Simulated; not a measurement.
Two inputs for AlMo4S8

Cell: a Materials Project structure (computed, not necessarily an observed phase), taken as it stands.

```
CELL_PARAMETERS angstrom
0.00000 4.90627 4.90627
4.90627 0.00000 4.90627
4.90627 4.90627 0.00000
ATOMIC_POSITIONS crystal
Al 0.00000 0.00000 0.00000
Mo 0.39762 0.80713 0.39762
Mo 0.39762 0.39762 0.80713
Mo 0.39762 0.39762 0.39762
Mo 0.80713 0.39762 0.39762
S 0.13453 0.59640 0.13453
S 0.13453 0.13453 0.59640
S 0.13453 0.13453 0.13453
S 0.09962 0.63346 0.63346
S 0.63346 0.63346 0.63346
S 0.63346 0.63346 0.09962
S 0.63346 0.09962 0.63346
S 0.59640 0.13453 0.13453
```

Atoms are numbered from 1 in the order listed; like atoms form one site, named after its first atom.

Reference run. The numbers come from a DFT calculation (PBE, plane waves and PAW, scalar-relativistic, 420 eV cutoff, Γ-centred 6×6×6 k-points, Fermi–Dirac smearing 0.05 eV).

Task: The input is changed as follows: `kpoints.mp_grid.grid`: [6, 6, 6] → [4, 4, 4]; `hamiltonian.hubbard`: not typed → {sites: [{species: Mo, l: d, u_eff: 3.0}], double_counting: fll}. What happens to V_zz (10²¹ V/m²) and η?

Result: 

```tsv
site	atom	V_zz reference	η reference	V_zz changed	η changed
Mo	2	1.07	0.00	1.34	0.00
S6	6	2.82	0.00	3.20	0.00
S9	9	-3.88	0.00	-5.09	0.00
```

The largest change of V_zz is on S9, from -3.88 to -5.09. In per cent, |V_zz| changes by +14 to +31 on S (all sites that start above 2). Sites without a gradient aren't listed. SCF iterations: 7 and 10. New warnings: filled band counts differ across k points. In the changed run the k-mesh is coarser than the standard one, so its values aren't converged ones.

On the reference run: With no gap above 0.1 eV, as in a metal, the gradients can converge slowly in k. Without spin–orbit coupling (the program notes it for Mo) the gradients can shift by some per cent, and by up to a factor of two, as the program warns.

Timing: of two timed runs behind this (inputs of 13 atoms), the shorter took 19 s of wall time and the longer 27 s, on one thread of Intel Xeon Platinum 8259CL (Skylake/Cascade Lake). Launch command: `dft run input.yaml --threads 1 --pin off --max-ram 2560MiB --backend cpu --events-out ev --progress --plain --runs-dir out`. The hosts were shared with other jobs. The program was a development build.
